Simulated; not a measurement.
Input and command of a calculation (plane waves; scalar-relativistic PAW potentials unless the input names others):

```yaml
crystal:
  lattice:
    - [8.4949002845, 0.0, 0.0]
    - [0.0, 4.6587909819, 0.0]
    - [0.0, 0.0, 7.0704686734]
  atoms:
    - { symbol: Te, position: [0.1896135168, 0.75, 0.1210314052] }
    - { symbol: Te, position: [0.6896135168, 0.75, 0.3789685948] }
    - { symbol: Te, position: [0.3103864832, 0.25, 0.6210314052] }
    - { symbol: Te, position: [0.8103864832, 0.25, 0.8789685948] }
    - { symbol: Pb, position: [0.0411425678, 0.75, 0.7303182783] }
    - { symbol: Pb, position: [0.5411425678, 0.75, 0.7696817217] }
    - { symbol: Pb, position: [0.4588574322, 0.25, 0.2303182783] }
    - { symbol: Pb, position: [0.9588574322, 0.25, 0.2696817217] }
basis:
  ecutwfc: 500
kpoints:
  mp_grid: { grid: [4, 6, 4] }
hamiltonian:
  xc: r2scan
  hubbard: { sites: [{ species: Pb, l: p, u_eff: 20.0 }] }
scf:
  occupations: { method: gaussian, width: 0.02 }
  max_iter: 100
output:
  forces: true
  eigenvalues: true
  stress: true
```

```bash
dft run input.yaml --threads 2 --pin off --max-ram 5120MiB --backend cpu --events-out ev --progress --plain --runs-dir out
```

Abridged log:
```
Te: projections on atomic orbitals take those of the free atom [Kr] 4d10 5s2 5p4, of charge +0.00 (hamiltonian.pseudopotentials.projection_atoms); the dataset's partial waves leave at most 7.8e-6 of an orbital's norm unspanned inside its sphere
Pb: projections on atomic orbitals take those of the free atom [Xe 4f14] 5d10 6s2 6p2, of charge +0.00 (hamiltonian.pseudopotentials.projection_atoms); the dataset's partial waves leave at most 2.1e-5 of an orbital's norm unspanned inside its sphere
Pseudopotentials: kind: paw
Pseudopotential: Te, paw, valence charge 16, recommended cutoff 500 eV (meta_gga)
Pseudopotential: Pb, paw, valence charge 14, recommended cutoff 500 eV (meta_gga)
Functional definition: r2SCAN
Crystal: 8 atoms, lattice volume = 279.821 Å³
Basis set: ecut = 500 eV, 7139 PW (Γ), exchange–correlation on 256×144×216 points (64 copies of the dense FFT grid, shifted against one another)
Bands: 72, of which v1, the nominal top of the filled ones, is band 60 counted from 1 (59 counted from 0)
Symmetry: 8 space group operations
Space group: Pnma (ITA 62), of the structure as read, at distance tolerance 6.5e-5 Å
k-points: 36 of 96
Initial density: superposition of atomic densities (chi_scale 0.1, normalization cell, long waves of neutral atoms under a Hubbard term (reshape's long-wave potential 0.00 eV rms, cloud 2.84 Å wide))
Initial wavefunctions: pseudopotential atomic-orbital guess
Functional: x = r2scan, c = r2scan; τ floored in thin density (d = 2e-4 eV/Å³)
SCF iter   1: F=—  HF=-75626.599626 eV  |F-HF|=—  |Δ(HF+E_count)|=         —  Δρ=4.49e-2  dr2=1.85e1  dr2_τ=1.13e-1  ethr=3.10e-3  ⟨swp⟩=8.5  Hψ=11654  notcnv=0  defer=3
SCF iter   2: F=—  HF=-75628.033377 eV  |F-HF|=—  |Δ(HF+E_count)|=    1.43e0  Δρ=2.89e-2  dr2=7.04e0  dr2_τ=1.55e-2  ethr=3.10e-3  ⟨swp⟩=5.1  Hψ=6398  notcnv=0  defer=227
SCF iter   3: F=—  HF=-75628.784643 eV  |F-HF|=—  |Δ(HF+E_count)|=   7.51e-1  Δρ=6.35e-3  dr2=1.35e-1  dr2_τ=9.10e-3  ethr=3.10e-3  ⟨swp⟩=5.9  Hψ=5660  notcnv=0  defer=250
SCF iter   4: F=—  HF=-75628.831545 eV  |F-HF|=—  |Δ(HF+E_count)|=   4.69e-2  Δρ=2.65e-3  dr2=2.21e-2  dr2_τ=5.78e-4  ethr=1.12e-4  ⟨swp⟩=4.9  Hψ=5904  notcnv=0  defer=250
SCF iter   5: F=—  HF=-75628.845246 eV  |F-HF|=—  |Δ(HF+E_count)|=   1.37e-2  Δρ=5.74e-4  dr2=1.17e-3  dr2_τ=1.72e-5  ethr=1.84e-5  ⟨swp⟩=3.9  Hψ=3632  notcnv=0  defer=250
SCF iter   6: F=—  HF=-75628.845718 eV  |F-HF|=—  |Δ(HF+E_count)|=   4.72e-4  Δρ=1.06e-4  dr2=4.29e-5  dr2_τ=1.36e-6  ethr=9.71e-7  ⟨swp⟩=2.0  Hψ=3964  notcnv=0  defer=250
SCF iter   7: F=—  HF=-75628.845871 eV  |F-HF|=—  |Δ(HF+E_count)|=   1.53e-4  Δρ=2.24e-5  dr2=1.73e-6  dr2_τ=4.71e-8  ethr=3.57e-8  ⟨swp⟩=3.0  Hψ=5096  notcnv=0  defer=250
SCF iter   8: F=—  HF=-75628.845873 eV  |F-HF|=—  |Δ(HF+E_count)|=   2.31e-6  Δρ=5.95e-6  dr2=1.14e-7  dr2_τ=5.82e-9  ethr=1.44e-9  ⟨swp⟩=2.0  Hψ=4504  notcnv=0  defer=250
SCF iter   9: F=-75628.845873 eV  HF=-75628.845873 eV  |F-HF|=2.85e-9  |Δ(HF+E_count)|=   2.76e-9  Δρ=1.52e-6  dr2=7.15e-9  dr2_τ=3.66e-10  ethr=8.33e-11  ⟨swp⟩=22.1  Hψ=18348  notcnv=0
SCF 1 converged in 9 iterations: F = -75628.845873 eV  dr2 = 7.15e-9
SCF converged after 9 iterations
Free energy (F): -75628.845873 eV
Harris-Foulkes:  -75628.845873 eV  (|F-HF|=2.85e-9)
Internal energy: -75628.845873 eV  (E = F + TS)
E sigma→0 (E₀):  -75628.845873 eV
Fermi energy:    11.234334 eV
--- Forces (eV/Å), atoms counted from 1 ---
  atom   1  Te     0.94771864     0.00000000     0.71516034
  atom   2  Te     0.94771864     0.00000000    -0.71516034
  atom   3  Te    -0.94771864     0.00000000     0.71516034
  atom   4  Te    -0.94771864     0.00000000    -0.71516034
  atom   5  Pb    -0.08152799     0.00000000    -0.94922085
  atom   6  Pb    -0.08152799     0.00000000     0.94922085
  atom   7  Pb     0.08152799     0.00000000    -0.94922085
  atom   8  Pb     0.08152799     0.00000000     0.94922085
--- Stress (GPa, compression-positive) ---
       13.190376       0.000000       0.000000
        0.000000      16.626168       0.000000
        0.000000       0.000000      15.813059
  P = ⅓ Tr σ = 15.2099 GPa (152.099 kbar)
Occupation matrices written to <dir>
```

Problem. Find the fault.

Solution. The fault is an enormous or negative U (hamiltonian.hubbard: not typed → {"sites": [{"species": "Pb", "l": "p", "u_eff": 20.0}]}, the first being the value of the sound run). Setting it back cures it. The run converged all the same, with an energy at zero smearing 4.7 eV/atom above the reference's (the Hamiltonian itself differs), pressure 15.21 GPa, largest force 1.187 eV/Å, gap on the mesh 3.38 eV, so convergence alone doesn't show that an input is right. A reference run on usual settings, whose relaxation ended at this geometry, converged, and the end of its own relaxation has pressure 0.00 GPa, largest force 0.003 eV/Å, gap on the mesh 1.11 eV.

It took 62 s on 2 threads of Arm Neoverse V1, on a shared host, peak memory 2 GiB.